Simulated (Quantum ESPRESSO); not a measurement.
**LaN: dielectric tensor and Born charges under several settings**

```
CELL_PARAMETERS angstrom
4.45848 0.00000 0.00000
0.00000 4.45848 0.00000
0.00000 0.00000 3.75611
ATOMIC_POSITIONS crystal
La 0.00000 0.50000 0.73851
La 0.50000 0.00000 0.26149
N 0.00000 0.00000 0.00000
N 0.50000 0.50000 0.00000
```

The cell comes from a database or a generator and needn't be the stable form of this composition.

All runs used Quantum ESPRESSO 7.5; potentials GBRV 1.5 PBEsol; given cell; no spin polarisation; cutoff 612 eV; occupations smeared at first, fixed for the response.

```tsv
level	k mesh (s: shifted)	pressure (GPa)	ε∞ (diagonal)	Born charge of atom 1 (e)	sum of the Born charges (e)
PBEsol	2 × 2 × 2s	-3.6	10.85, 10.85, 7.62	3.53	-0.94
PBEsol	4 × 4 × 4s	-3.8	11.06, 11.06, 7.44	4.02	-0.10
PBEsol	6 × 6 × 6s	-3.8	10.69, 10.69, 7.53	4.01	0.01
PBEsol	6 × 6 × 8s	?	?	?	?
PBEsol	8 × 8 × 10s	-3.8	10.76, 10.76, 7.52	4.01	-0.01
```

Task: What stands in the row left open?

Result: Pressure -3.8 GPa; ε∞ 10.69, 10.69, 7.53; Born charge of atom 1 4.01 e; sum of the Born charges 0.01 e.

Caveats: some runs use coarse meshes; the cell is more than 3 GPa from zero pressure, which shifts response properties.

For the row left open. Caveat: the cell is more than 3 GPa from zero pressure, which shifts response properties.

Timing: 5 timed runs behind this (inputs of 4 atoms) took 5.4 to 31 min of wall time each (median 15 min), on one thread of Intel Xeon at 2.5 GHz (Skylake/Cascade Lake). The hosts were shared with other jobs, which can slow a run.
